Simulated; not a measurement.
A run of the program is set up as follows.

File input.yaml:

```yaml
crystal:
  lattice:
    - [2.98806613, 0.0, 0.0]
    - [0.0, 2.98806613, 0.0]
    - [0.0, 0.0, 2.98806613]
  atoms:
    - { symbol: Ni, position: [0.0, 0.0, 0.0], spin: 1.0 }
    - { symbol: Ti, position: [0.5, 0.5, 0.5], spin: 1.0 }
kpoints:
  mp_grid: { grid: [7, 7, 7] }
scf:
  occupations: { method: fermi_dirac, width: 0.05 }
hamiltonian:
  xc: pbe
  pseudopotentials: { kind: all_electron, lapw: { basis_error: 0.001 } }
magnetization:
  spin_polarized: true
output:
  forces: true
  stress: true
relax:
  f_tol: 0.005
  max_steps: 60
  cell: {}
```

Potentials or basis: all-electron LAPW, scalar-relativistic.

Command:

```sh
$ dft run input.yaml --threads 2 --pin off --max-ram 6144MiB --backend cpu --events-out ev --progress --plain --runs-dir out
```

Problem. Predict the net moment.

Solution. 0.00 μB per cell.

Problem. Estimate the relaxed cell.

Solution. a = 3.009 Å, b = 3.009 Å, c = 3.009 Å, α = 90.00°, β = 90.00°, γ = 90.00°.

The path:
```csv
step,energy change (eV),largest force (eV/Å),volume (Å³)
1,0.0000,0.0000,26.68
2,-0.0063,0.0000,27.24
3,-0.0063,0.0000,27.25
4,-0.0063,0.0000,27.25
```

Caveat: the k mesh is thin for a metal, which can move the energy by tens of meV per atom; the starting moments weren't kept.

The PBE cell relaxation behind this (2 atoms in its input) needed 25 s of wall time on 2 threads of Arm Neoverse V1, with a peak memory of 0.38 GiB. The host was shared, so the time is rough. The program was a development build.
